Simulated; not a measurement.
# TiS: compression at zero temperature

The task here is to estimate one member of a computed series from the others.

Method: DFT PBEsol, scalar-relativistic, plane waves, PAW.

## The starting structure

It takes space group P-6m2 (No. 187, hexagonal). The conventional cell has a = 3.267 Å, b = 3.267 Å, c = 3.217 Å, α = 90.00°, β = 90.00°, γ = 120.00°. Around Ti (site symmetry -6m2) lie 6 S at 2.48 Å. S (site symmetry -6m2) has 6 Ti at 2.48 Å as nearest neighbours.

Structure file:

```
CELL_PARAMETERS angstrom
3.26717 0.00000 0.00000
-1.63359 2.82945 0.00000
0.00000 0.00000 3.21706
ATOMIC_POSITIONS crystal
Ti 0.66667 0.33333 0.00000
S 0.00000 0.00000 0.50000
```

The structure comes from the Materials Project (structure only).

The first run:

(A quick probe on a coarse mesh, which set the mesh and smearing, is not shown.)

The input, input.yaml:

```yaml
crystal:
  lattice:
    - [3.2671707815, 0.0, 0.0]
    - [-1.6335853908, 2.8294528953, 0.0]
    - [0.0, 0.0, 3.21706211]
  atoms:
    - { symbol: Ti, position: [0.66666667, 0.33333333, 0.0] }
    - { symbol: S, position: [0.0, 0.0, 0.5] }
basis:
  ecutwfc: 420
kpoints:
  mp_grid: { grid: [15, 15, 14] }
hamiltonian:
  xc: pbesol
scf:
  occupations: { method: gaussian, width: 0.1 }
output:
  forces: true
  stress: true
  eigenvalues: true
relax:
  adjacent_minimum: "off"
  f_tol: 0.005
  max_steps: 80
  cell: { stress_tol: 0.05 }
```

Among the steps run: The relaxation; Target pressure -2 GPa; Target pressure 2 GPa; Relaxing at 5 GPa; 10 GPa; Relaxing at 20 GPa; 40 GPa.

One table of the session follows, with a row left open; its other results are not shown here.

It belongs to the step «Volume, cell and gap against pressure». Lengths are those of the vectors of the cell that was run:

```
P (GPa)  V (Å³/atom)  a (Å)  b (Å)  c (Å)  ΔH (eV/atom)
     -2        14.49  3.237  3.237  3.195        -0.180
      0        14.31  3.221  3.221  3.185         0.000
      2        14.13  3.205  3.205  3.176         0.177
      5        13.88  3.182  3.182  3.165         0.440
     10        13.51  3.148  3.148  3.148         0.867
     20            ?      ?      ?      ?             ?
     40        11.97  2.999  2.999  3.075         3.239
```

**Question.** Estimate the row for P (GPa) = 20.

Worked estimate for «V (Å³/atom)». A straight line through the neighbours (10, 13.51) and (40, 11.97) gives 13.51 + (11.97 − 13.51) × (20 − 10) / (40 − 10) = 13.00; a parabola fitted to 3 rows on both sides gives 12.87.

**Answer.** V (Å³/atom): 12.89; a (Å): 3.090; b (Å): 3.090; c (Å): 3.119; ΔH (eV/atom): 1.690. In «V (Å³/atom)» the line misses by +0.11 and the parabola by -0.02.

ΔH is E + PV over the energy at zero pressure; a, b and c are the vectors of the computed cell. 

Caveats from the session: Warnings in the runs' records: seeded moment not kept.

Time and hardware: 8 timed runs behind this (inputs of 2 atoms) took 3.6 to 49 s of wall time each (median 32 s), on one thread (processor not recorded). Among them: PBEsol single point, 3.6 s; PBEsol cell relaxation, 37 s. This isn't a like-for-like benchmark. The program was a development build.
